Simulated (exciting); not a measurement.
# SiTe2 (P-3m1) in exciting: single point with WC

Aim: the single point of SiTe2 with WC.

All numbers are computed with exciting sodium; they aren't measurements. Logs are shortened: lines on timing, memory, paths and dates and some standing lists are left out, and cuts for length are marked.

### Step 1. Starting point

It takes space group P-3m1 (No. 164, trigonal). Conventional cell: a = 3.800 Å, b = 3.800 Å, c = 7.079 Å, α = 90.00°, β = 90.00°, γ = 120.00°. Te (site symmetry 3m) has 3 Si at 2.72 Å as nearest neighbours. Around Si (site symmetry -3m) lie 6 Te at 2.72 Å.

The cell comes from a database or a generator and needn't be the stable form of this composition.

### Step 2. Single point, WC

run_exciting.py reads:

```python
import subprocess
import xml.etree.ElementTree as ET
from ase.io import read
from ase.units import Bohr

atoms = read("SiTe2.cif")
import spglib
from ase import Atoms
cell, positions, numbers = spglib.find_primitive((atoms.cell[:], atoms.get_scaled_positions(), atoms.numbers), symprec=1e-5)
atoms = Atoms(numbers, cell=cell, scaled_positions=positions, pbc=True)
rmt = {'Te': 2.3, 'Si': 2.0}  # bohr
tasks = """
<groundstate do="fromscratch" ngridk="8 8 4" rgkmax="7" gmaxvr="14" lmaxapw="10" lmaxmat="10" lmaxvr="8" stype="Gaussian" swidth="0.00367493" nempty="12" ValenceRelativity="none" epsengy="1e-06" epspot="1e-06" maxscl="80" tforce="true" outputlevel="low" lmaxinr="1">
  <libxc exchange="XC_GGA_X_WC" correlation="XC_GGA_C_PBE"/>
</groundstate>
<properties>
  <chargedensityplot>
    <plot3d>
      <box grid="20 20 36">
        <origin coord="0 0 0"/>
        <point coord="1 0 0"/>
        <point coord="0 1 0"/>
        <point coord="0 0 1"/>
      </box>
    </plot3d>
  </chargedensityplot>
  <elfplot>
    <plot3d>
      <box grid="20 20 36">
        <origin coord="0 0 0"/>
        <point coord="1 0 0"/>
        <point coord="0 1 0"/>
        <point coord="0 0 1"/>
      </box>
    </plot3d>
  </elfplot>
  <exccplot>
    <plot3d>
      <box grid="20 20 36">
        <origin coord="0 0 0"/>
        <point coord="1 0 0"/>
        <point coord="0 1 0"/>
        <point coord="0 0 1"/>
      </box>
    </plot3d>
  </exccplot>
</properties>
"""

root = ET.Element("input")
ET.SubElement(root, "title").text = "SiTe2"
structure = ET.SubElement(root, "structure", speciespath="./", tshift="false")
crystal = ET.SubElement(structure, "crystal", scale="1.0")
for vector in atoms.cell / Bohr:
    ET.SubElement(crystal, "basevect").text = " ".join(f"{x:.12f}" for x in vector)
symbols = atoms.get_chemical_symbols()
for element in dict.fromkeys(symbols):
    species = ET.SubElement(structure, "species", speciesfile=element + ".xml", rmt=str(rmt[element]))
    for symbol, position in zip(symbols, atoms.get_scaled_positions(wrap=False)):
        if symbol == element:
            ET.SubElement(species, "atom", coord=" ".join(f"{x:.12f}" for x in position))
root.extend(ET.fromstring("<tasks>" + tasks + "</tasks>"))
ET.indent(root)
ET.ElementTree(root).write("input.xml")
subprocess.run(["exciting_smp"], check=True)
```

SiTe2.cif reads:

```cif
data_SiTe2
_cell_length_a 3.80047037
_cell_length_b 3.80047037
_cell_length_c 7.07908640
_cell_angle_alpha 90.00000000
_cell_angle_beta 90.00000000
_cell_angle_gamma 120.00000000
_space_group_name_H-M_alt 'P-3m1'
_space_group_name_Hall '-P 3 2"'
_space_group_IT_number 164
loop_
_space_group_symop_operation_xyz
'x,y,z'
'-x,-y,-z'
'-y,x-y,z'
'y,-x+y,-z'
'-x+y,-x,z'
'x-y,x,-z'
'y,x,-z'
'-y,-x,z'
'x-y,-y,-z'
'-x+y,y,z'
'-x,-x+y,-z'
'x,x-y,z'
loop_
_atom_site_label
_atom_site_type_symbol
_atom_site_symmetry_multiplicity
_atom_site_Wyckoff_symbol
_atom_site_fract_x
_atom_site_fract_y
_atom_site_fract_z
_atom_site_occupancy
Te1 Te 2 d 0.6666666667 0.3333333333 0.2265916000 1
Si1 Si 1 a 0.0000000000 0.0000000000 0.0000000000 1
```

Potentials or basis: all-electron LAPW+lo, shipped species files, valence relativity none.

The run is started by

```sh
OMP_NUM_THREADS=1 python run_exciting.py
```

The program printed:

```text
================================================================================
EXCITING SODIUM started
[... 10 lines left out ...]

 Lattice vectors (cartesian) :
      7.1818481487      0.0000000000      0.0000000000
     -3.5909240743      6.2196629429      0.0000000000
      0.0000000000      0.0000000000     13.3775345171

 Reciprocal lattice vectors (cartesian) :
      0.8748702530      0.5051065761     -0.0000000000
      0.0000000000      1.0102131522      0.0000000000
      0.0000000000     -0.0000000000      0.4696818610

 Unit cell volume                           :     597.5567388575
 Brillouin zone volume                      :       0.4151073820

 Species :    1 (Te)
     parameters loaded from                 :    Te.xml
     name                                   :    tellurium

     atomic positions (lattice) :
       1 :   0.66666667  0.33333333  0.22659160
       2 :   0.33333333  0.66666667  0.77340840

 Species :    2 (Si)
     parameters loaded from                 :    Si.xml
     name                                   :    silicon

     atomic positions (lattice) :
       1 :   0.00000000  0.00000000  0.00000000

 Total number of atoms per unit cell        :       3

 Spin treatment                             :    spin-unpolarised

 Number of Bravais lattice symmetries       :      24
 Number of crystal symmetries               :      12

 k-point grid                               :       8    8    4
 Total number of k-points                   :      35
 k-point set is reduced with crystal symmetries

 R^MT_min * |G+k|_max (rgkmax)              :       7.00000000

 G-vector grid sizes                        :      36    36    60
 Total number of G-vectors                  :   27581

 Total nuclear charge                       :    -118.00000000
 Total electronic charge                    :     118.00000000

 Number of empty states                     :      12
 Total number of valence states             :      31

 Exchange-correlation type                  :     100
     libxc; exchange: Wu & Cohen; correlation: Perdew, Burke & Ernzerhof (see libxc for references)

 Smearing scheme                            :    Gaussian
 Smearing width                             :       0.00367493

++++++++++++++++++++++++++++++++++++++++++++++++++++++++++++++++++++++++++++++++
+ Ending initialization                                                        +
++++++++++++++++++++++++++++++++++++++++++++++++++++++++++++++++++++++++++++++++

********************************************************************************
* Groundstate module started                                                   *
********************************************************************************
 Output level for this task is set to low

++++++++++++++++++++++++++++++++++++++++++++++++++++++++++++++++++++++++++++++++
[... 5 lines left out ...]
+ SCF iteration number :    1                                                  +
++++++++++++++++++++++++++++++++++++++++++++++++++++++++++++++++++++++++++++++++
 Total energy                               :    -13859.39260096
 _______________________________________________________________
 Fermi energy                               :         0.21088771
 DOS at Fermi energy (states/Ha/cell)       :        35.28436062
 Electron charge: Core leakage              :         0.00796176

++++++++++++++++++++++++++++++++++++++++++++++++++++++++++++++++++++++++++++++++
+ SCF iteration number :    2                                                  +
++++++++++++++++++++++++++++++++++++++++++++++++++++++++++++++++++++++++++++++++
 Total energy                               :    -13870.20635892
 _______________________________________________________________
 Fermi energy                               :         0.20533382
 DOS at Fermi energy (states/Ha/cell)       :        32.33357038
 Electron charge: Core leakage              :         0.00783023

 RMS change in effective potential (target) :  0.797906E-01  ( 0.100000E-05)
 Absolute change in total energy   (target) :   10.8138      ( 0.100000E-05)
 Charge distance                   (target) :  0.618902E-02  ( 0.100000E-04)
 Abs. change in max-nonIBS-force   (target) :  0.701400      ( 0.500000E-04)

++++++++++++++++++++++++++++++++++++++++++++++++++++++++++++++++++++++++++++++++
+ SCF iteration number :    3                                                  +
++++++++++++++++++++++++++++++++++++++++++++++++++++++++++++++++++++++++++++++++
 Total energy                               :    -13875.93226249
 _______________________________________________________________
 Fermi energy                               :         0.20022653
 DOS at Fermi energy (states/Ha/cell)       :        35.97006811
 Electron charge: Core leakage              :         0.00774149

 RMS change in effective potential (target) :  0.562663E-01  ( 0.100000E-05)
 Absolute change in total energy   (target) :   5.72590      ( 0.100000E-05)
 Charge distance                   (target) :  0.139160E-02  ( 0.100000E-04)
 Abs. change in max-nonIBS-force   (target) :  0.439132E-02  ( 0.500000E-04)

++++++++++++++++++++++++++++++++++++++++++++++++++++++++++++++++++++++++++++++++
+ SCF iteration number :    4                                                  +
++++++++++++++++++++++++++++++++++++++++++++++++++++++++++++++++++++++++++++++++
 Total energy                               :    -13871.86184022
 _______________________________________________________________
 Fermi energy                               :         0.19998184
 DOS at Fermi energy (states/Ha/cell)       :        35.99235102
 Electron charge: Core leakage              :         0.00767701
[... 155 lines left out ...]
 RMS change in effective potential (target) :  0.456587E-08  ( 0.100000E-05)
 Absolute change in total energy   (target) :  0.556931E-05  ( 0.100000E-05)
 Charge distance                   (target) :  0.397820E-08  ( 0.100000E-04)
 Abs. change in max-nonIBS-force   (target) :  0.491306E-06  ( 0.500000E-04)

++++++++++++++++++++++++++++++++++++++++++++++++++++++++++++++++++++++++++++++++
+ SCF iteration number :   16                                                  +
++++++++++++++++++++++++++++++++++++++++++++++++++++++++++++++++++++++++++++++++
 Total energy                               :    -13880.51968919
 _______________________________________________________________
 Fermi energy                               :         0.19361377
 DOS at Fermi energy (states/Ha/cell)       :        38.75698964
 Electron charge: Core leakage              :         0.00760119

 RMS change in effective potential (target) :  0.391700E-08  ( 0.100000E-05)
 Absolute change in total energy   (target) :  0.953441E-07  ( 0.100000E-05)
 Charge distance                   (target) :  0.147984E-09  ( 0.100000E-04)
 Abs. change in max-nonIBS-force   (target) :  0.107455E-06  ( 0.500000E-04)

++++++++++++++++++++++++++++++++++++++++++++++++++++++++++++++++++++++++++++++++
+ SCF iteration number :   17                                                  +
++++++++++++++++++++++++++++++++++++++++++++++++++++++++++++++++++++++++++++++++
 Total energy                               :    -13880.51968924
 _______________________________________________________________
 Fermi energy                               :         0.19361377
 DOS at Fermi energy (states/Ha/cell)       :        38.75698788
 Electron charge: Core leakage              :         0.00760119

 RMS change in effective potential (target) :  0.186778E-08  ( 0.100000E-05)
 Absolute change in total energy   (target) :  0.458749E-07  ( 0.100000E-05)
 Charge distance                   (target) :  0.254945E-09  ( 0.100000E-04)
 Abs. change in max-nonIBS-force   (target) :  0.141319E-06  ( 0.500000E-04)

++++++++++++++++++++++++++++++++++++++++++++++++++++++++++++++++++++++++++++++++
| Convergency criteria checked for the last 2 iterations                       +
| Convergence targets achieved. Performing final SCF iteration                 +
++++++++++++++++++++++++++++++++++++++++++++++++++++++++++++++++++++++++++++++++
 Total energy                               :    -13880.51968947
 _______________________________________________________________
 Fermi energy                               :         0.19361377
 DOS at Fermi energy (states/Ha/cell)       :        38.75698727
 Electron charge: Core leakage              :         0.00760119

++++++++++++++++++++++++++++++++++++++++++++++++++++++++++++++++++++++++++++++++
+ Self-consistent loop stopped                                                 +
++++++++++++++++++++++++++++++++++++++++++++++++++++++++++++++++++++++++++++++++
 STATE.OUT is written

--------------------------------------------------------------------------------
- Writing atomic positions and forces                                          -
--------------------------------------------------------------------------------

 Atomic positions (lattice) :
 atom     1  Te  :     0.66666667    0.33333333    0.22659160
 atom     2  Te  :     0.33333333    0.66666667    0.77340840
 atom     3  Si  :     0.00000000    0.00000000    0.00000000

 Total atomic forces including IBS (cartesian) :
 atom     1  Te  :     0.00000000    0.00000000    0.00545705
 atom     2  Te  :    -0.00000000   -0.00000000   -0.00545705
 atom     3  Si  :     0.00000000    0.00000000    0.00000000

 Atomic force components including IBS (cartesian) :
 atom     1  Te  :     0.00000000   -0.00000000    0.35614062   HF force
                 :    -0.00000000    0.00000000   -0.35026287   core correction
                 :     0.00000000    0.00000000   -0.00042071   IBS correction
 atom     2  Te  :    -0.00000000    0.00000000   -0.35614062   HF force
                 :     0.00000000   -0.00000000    0.35026287   core correction
                 :    -0.00000000   -0.00000000    0.00042071   IBS correction
 atom     3  Si  :    -0.00000000   -0.00000000    0.00000000   HF force
                 :     0.00000000    0.00000000    0.00000000   core correction
                 :    -0.00000000   -0.00000000    0.00000000   IBS correction

********************************************************************************
[... 7 lines left out ...]
| EXCITING SODIUM stopped                                                      =
================================================================================
```

It took 7.4 min on 1 thread of Arm Neoverse N1, shared host; peak memory 0.19 GiB.

The run converged, but some of its settings lie outside the range that counts as converged (typed here: lmaxinr = 1; ValenceRelativity = none), so its numbers aren't taken as properties of the crystal.

What came out:

| Property | Result |
| --- | --- |
| Free energy | -377708.1897 eV |
| Largest force | 0.281 eV/Å |
| Band gap on the k mesh | none (metal or under the smearing width) |
| Density of states at the Fermi level | 1.42 states/eV per cell |

Caveat: rgkmax is low for these elements, so energy differences scatter by about 1 meV per atom; the log's total energy holds no entropy term; the free energy is that total less TS from the occupations.
